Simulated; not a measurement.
## Pb: the effect of functional

Pb:

```
CELL_PARAMETERS angstrom
3.40896 0.00000 0.00000
-1.70448 2.95225 0.00000
0.00000 0.00000 5.47589
ATOMIC_POSITIONS crystal
Pb 0.66667 0.33333 0.75000
Pb 0.33333 0.66667 0.25000
```

This isn't the form of Pb at room conditions, which is fcc.

The cell isn't the ideal one: volume scaled by 0.94.

Alike in all runs:

* Program: an electronic-structure code
* Task: single point
* Potentials or basis: all-electron LAPW, scalar-relativistic
* Cutoff: 170 eV (chosen from the basis error)
* Basis error allowed: 0.001 eV/atom
* k mesh: 9 × 9 × 5
* Occupations: fermi-dirac, width 0.05 eV
* Spin: no spin polarisation

```tsv
functional	pressure (GPa)
LDA	2.9
PBEsol	?
r2SCAN	6.9
```

Question: What does the run with functional PBEsol give?

Answer: Pressure 4.8 GPa.

Timing: 3 timed runs behind this (inputs of 2 atoms) needed 20 to 28 s of wall time each, on one thread of Intel Xeon at 2.5 GHz (Skylake/Cascade Lake). The hosts were shared with other jobs. The program was a development build.
